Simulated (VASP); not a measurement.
A run of VASP 6.6.1:

Contents of INCAR:

```
PREC = Accurate
ENCUT = 520
EDIFF = 1E-6
ISMEAR = 0
SIGMA = 0.02
LREAL = F
LASPH = T
NELM = 100
ALGO = Normal
ISIF = 2
LWAVE = F
LCHARG = F
GGA = PE
LORBIT = 11
```

KPOINTS

```
Automatic mesh
0
Gamma
  8 8 8
```

POSCAR

```
CuCl2
1.0
   -2.2548590000      2.2548590000      6.8599030000
    2.2548590000     -2.2548590000      6.8599030000
    2.2548590000      2.2548590000     -6.8599030000
Cu Cl
1 2
Direct
    0.0000000000      0.0000000000      0.0000000000
    0.0000000000      0.5000000000      0.5000000000
    0.5000000000      0.0000000000      0.5000000000
```

Potentials or basis: VASP PAW PBE potentials, release 64 (Cu, Cl).

Run with:

```bash
$ cat potpaw_PBE.64/Cu/POTCAR potpaw_PBE.64/Cl/POTCAR > POTCAR
$ mpirun -np 1 vasp_std > vasp.out
```

Hardware: 1 thread of Intel(R) Xeon(R) Platinum 8259CL CPU @ 2.50GHz (Skylake/Cascade Lake) (shared host).

Estimate the wall time of this run.

It took 4.8 min on 1 thread of Intel(R) Xeon(R) Platinum 8259CL CPU @ 2.50GHz (Skylake/Cascade Lake), on a shared host, peak memory 0.5 GiB. Counts: scf iterations 19, k points 59.
